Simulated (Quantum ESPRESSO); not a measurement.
Here is a Quantum ESPRESSO 7.5 calculation.

The input pw.in:

```
&CONTROL
  calculation = 'vc-relax'
  prefix = 'pwscf'
  outdir = './tmp'
  pseudo_dir = './pseudo'
  tprnfor = .true.
  tstress = .true.
  disk_io = 'low'
  nstep = 40
  forc_conv_thr = 0.0004
  etot_conv_thr = 1d-05
/
&SYSTEM
  ibrav = 0
  nat = 3
  ntyp = 2
  ecutwfc = 70
  nbnd = 22
  input_dft = 'pw86pbe'
  occupations = 'smearing'
  smearing = 'fd'
  degauss = 0.00367493
/
&ELECTRONS
  conv_thr = 6d-10
  electron_maxstep = 120
  mixing_beta = 0.5
/
&IONS
  ion_dynamics = 'bfgs'
/
&CELL
  cell_dynamics = 'bfgs'
  press = 0
  press_conv_thr = 0.3
/
ATOMIC_SPECIES
Th   232.0377 Th.upf
Si    28.0850 Si.upf
CELL_PARAMETERS angstrom
   3.9850000000    0.0000000000    0.0000000000
  -1.9925000000    3.4511112341    0.0000000000
   0.0000000000    0.0000000000    4.2200000000
ATOMIC_POSITIONS crystal
Th     0.0000000000    0.0000000000    0.0000000000
Si     0.6666666667    0.3333333333    0.5000000000
Si     0.3333333333    0.6666666667    0.5000000000
K_POINTS automatic
8 8 6 0 0 0
```

Potentials or basis: unnamed-code NC SR PBE actinides with PseudoDojo.

Run with:

```bash
$ OMP_NUM_THREADS=1 mpirun -n 2 pw.x -nk 2 -in pw.in > pw.out
```

Question: Estimate the space group after relaxing (to 0.05 Å).

Answer: P6/mmm (No. 191).

Question: What does it give for the relaxed volume?

Answer: 20.92 Å³/atom.

Question: Predict the band gap on the k mesh.

Answer: None (metal or under the smearing width).

Question: Predict the relaxed cell.

Answer: a = 4.154 Å, b = 4.154 Å, c = 4.200 Å, α = 90.00°, β = 90.00°, γ = 120.00°.

Final structure:
```
Th Si
1.0
     4.15419    0.00000    0.00000
    -2.07710    3.59764    0.00000
     0.00000    0.00000    4.19952
Th Si
1 2
Direct
  0.00000 0.00000 0.00000
  0.66667 0.33333 0.50000
  0.33333 0.66667 0.50000
```

Caveat: the potentials were made for another functional, which shifts forces and pressure; spin-orbit coupling is left out, which moves the levels of the heavy elements. Zero-point motion and thermal expansion aren't in these numbers.

Run time: the PW86PBE cell relaxation behind this (3 atoms in its input) took 5.3 min (wall time) on 2 MPI ranks of Arm Neoverse V1. The host was shared with other jobs.
